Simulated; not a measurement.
Li2BPCO7: Quadrupolar parameters

The cell is a Materials Project structure (computed, not necessarily an observed phase).

```
Li B P C O
1.0
     5.40887    0.00000    0.00000
     0.00000    5.05942    0.00000
    -1.94646    0.00000    9.22539
Li B P C O
4 2 2 2 14
Direct
  0.31120 0.00154 0.20496
  0.31120 0.49846 0.20496
  0.68880 0.99846 0.79504
  0.68880 0.50154 0.79504
  0.93778 0.25000 0.33426
  0.06221 0.75000 0.66574
  0.70769 0.75000 0.41972
  0.29231 0.25000 0.58028
  0.73145 0.25000 0.07578
  0.26855 0.75000 0.92422
  0.23802 0.75000 0.05345
  0.95514 0.25000 0.17903
  0.52377 0.25000 0.11739
  0.81685 0.49754 0.36395
  0.81685 0.00246 0.36395
  0.20799 0.25000 0.40955
  0.42481 0.75000 0.36692
  0.57519 0.25000 0.63308
  0.79201 0.75000 0.59045
  0.18315 0.99754 0.63605
  0.18315 0.50246 0.63605
  0.47623 0.75000 0.88261
  0.04486 0.75000 0.82097
  0.76197 0.25000 0.94655
```

Atom numbers follow the list; atoms alike are taken as one site, whose name carries the number of the first.

The numbers come from a DFT calculation (PBE, plane waves and PAW, scalar-relativistic, 420 eV cutoff, Γ-centred 4×5×3 k-points, Fermi–Dirac smearing 0.02 eV).

V_zz is the principal component of the electric field gradient with the largest magnitude, η = (V_xx − V_yy)/V_zz and C_Q = eQV_zz/h. Directions are in the Cartesian axes of the cell vectors above, for the atom listed; none is given where the gradient is under 0.02 or η is above 0.95.

```tsv
site	first atom	first shell	V_zz (10²¹ V/m²)	η	direction of V_zz (x, y, z)
Li	1	4 O at 1.89–2.27 Å; also 2 O at 2.46–2.83 Å, 2 Li at 2.51–2.55 Å	-0.16	0.21	-0.02 -0.18 0.98
B	5	4 O at 1.47–1.49 Å	-0.49	0.29	0.18 0.00 0.98
P	7	4 O at 1.51–1.58 Å	-4.71	0.25	0.86 0.00 0.52
C	9	3 O at 1.26–1.39 Å	-2.24	0.87	-0.67 0.00 0.74
O11	11	1 C at 1.26 Å, 2 Li at 1.89 Å	-12.93	0.91	0.95 0.00 0.31
O12	12	1 C at 1.39 Å, 1 B at 1.49 Å, 2 Li at 2.27 Å	13.30	0.34	0.54 0.00 0.84
O13	13	1 C at 1.26 Å, 2 Li at 1.99 Å	-13.39	0.87	0.31 0.00 0.95
O14	14	1 B at 1.47 Å, 1 P at 1.54 Å, angle 171°; also 2 Li at 2.83–3.32 Å	15.07	0.06	-0.41 0.88 0.25
O16	16	1 B at 1.49 Å, 1 P at 1.58 Å, angle 122°; also 2 Li at 2.46 Å	11.87	0.83	0.43 0.00 0.90
O17	17	1 P at 1.51 Å, 2 Li at 1.99 Å	9.06	0.26	0.89 0.00 0.45
```

At O14 V_zz points along the line of its two bonds (within 4°). At O17 V_zz points along its shortest bond, to P (within 8°).

The largest force is 0.3 eV/Å, so the atoms aren't at the calculated equilibrium and relaxing them would move these values. With these PAW files V_zz is typically within 2 to 3 % of all-electron values, but misses above 10 % occur on Li.

Hardware: 1 thread of Intel Xeon 6975P-C (Granite Rapids) (x86_64; 16 cores open to the job, memory cap 2.5 GiB, no GPU), a shared host with a load of 0.3 a core. Wall time 29 s, CPU time 29 s, peak memory 0.84 GiB.
